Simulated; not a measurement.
**LiAg: an elastic run with cutoff 350 eV**

Method: DFT PBE, scalar-relativistic, plane waves, PAW.

Launched with:
```bash
dft run input.yaml --threads 1 --pin off --max-ram 2560MiB --backend cpu --events-out ev --progress --plain --runs-dir out
```

Input (bare energies are in eV):
```yaml
crystal:
  lattice:
    - [3.1780612799, 0.0, 0.0]
    - [0.0, 3.1780612799, 0.0]
    - [0.0, 0.0, 3.1780612799]
  atoms:
    - { symbol: Li, position: [0.0, 0.0, 0.0] }
    - { symbol: Ag, position: [0.5, 0.5, 0.5] }
basis:
  ecutwfc: 350
kpoints:
  mp_grid: { grid: [14, 14, 14] }
hamiltonian:
  xc: pbe
scf:
  occupations: { method: fermi_dirac, width: 0.15 }
output:
  forces: true
  stress: true
  eigenvalues: true
elastic:
  mode: relaxed_ion
  stencil: two_point
```

From the output:
```
--- Elastic constants: 2 strain directions × 2 members + reference (group order 48) ---
  dense FFT box of the reference and of every strained cell: 20×20×20
  strains applied: 11, 23; error gains: componentwise 1.00 (the most a stress slope's error grows in a printed constant), spectral 1.73 (1 for all six strains in a standard setting)
  C = ∂σ_k/∂η_j (tension-positive GPa; Voigt order 11 22 33 23 13 12):
        42.019     41.386     41.386     -0.000     -0.000     -0.000
        41.386     42.019     41.386     -0.000     -0.000     -0.000
        41.386     41.386     42.019     -0.000     -0.000     -0.000
         0.000      0.000     -0.000     29.197      0.000      0.000
         0.000      0.000     -0.000      0.000     29.197      0.000
         0.000     -0.000     -0.000      0.000      0.000     29.197
  reference stress σ⁰ (GPa):     -0.011     -0.011     -0.011     -0.000     -0.000      0.000
  C* (energy form; C + prestress term) asymmetry max|C*_kj − C*_jk| = 1.421e-14 GPa — a small one proves nothing (zero by symmetry where the batch's group is 432, −43m or m−3m); a large one is finite-difference/SCF noise where every solve ...
  moduli (Voigt/Reuss/Hill, GPa): K = 41.60/41.60/41.60   G = 17.65/0.78/9.21   E = 25.74   ν = 0.397
  mechanically stable: yes (min eigenvalue of sym C = 0.63 GPa)
  strain η (Voigt 11):  stress-route row diagonal C_11 = 42.02 GPa, energy-path curvature d²(F+E_count+ΔE)/dδ²/Ω₀ = 39.01 GPa
         δ    σ_11 (GPa) F (eV) n_scf n_hpsi n_pw
    -2.000e-3      -0.0949       -7795.7069169       7   76000    491   relax 0 steps, max|allowed force component| 4.09e-28 eV/Å
     2.000e-3       0.0732       -7795.7069096       7   76130    500   relax 0 steps, max|allowed force component| 6.29e-30 eV/Å
  strain η (Voigt 23):  stress-route row diagonal C_44 = 29.20 GPa, energy-path curvature d²(F+E_count+ΔE)/dδ²/Ω₀ = 26.30 GPa
         δ    σ_23 (GPa) F (eV) n_scf n_hpsi n_pw
    -2.000e-3      -0.0584       -7795.7069171       7  120394    493   relax 0 steps, max|allowed force component| 5.05e-29 eV/Å
     2.000e-3       0.0584       -7795.7069171       7  115231    493   relax 0 steps, max|allowed force component| 1.26e-29 eV/Å
```

It took 51 s on 1 thread of Arm Neoverse N1, on a shared host, peak memory 0.49 GiB.

Beside the reference run (Plane waves to 420 eV; Γ-centred k mesh 14×14×14; Fermi-Dirac smearing of 0.15 eV. No spin polarisation.), the elastic coefficients (GPa; two-point stencil, strain 0.002 and ions relaxed unless stated):
| setting | C11 | C12 | C44 |
| --- | --- | --- | --- |
| reference run | 41.8 | 41.4 | 29.3 |
| cutoff 350 eV | 42.0 | 41.4 | 29.2 |

In a metal, frequencies and elastic constants depend on the k mesh and the smearing, soft modes and shear constants most.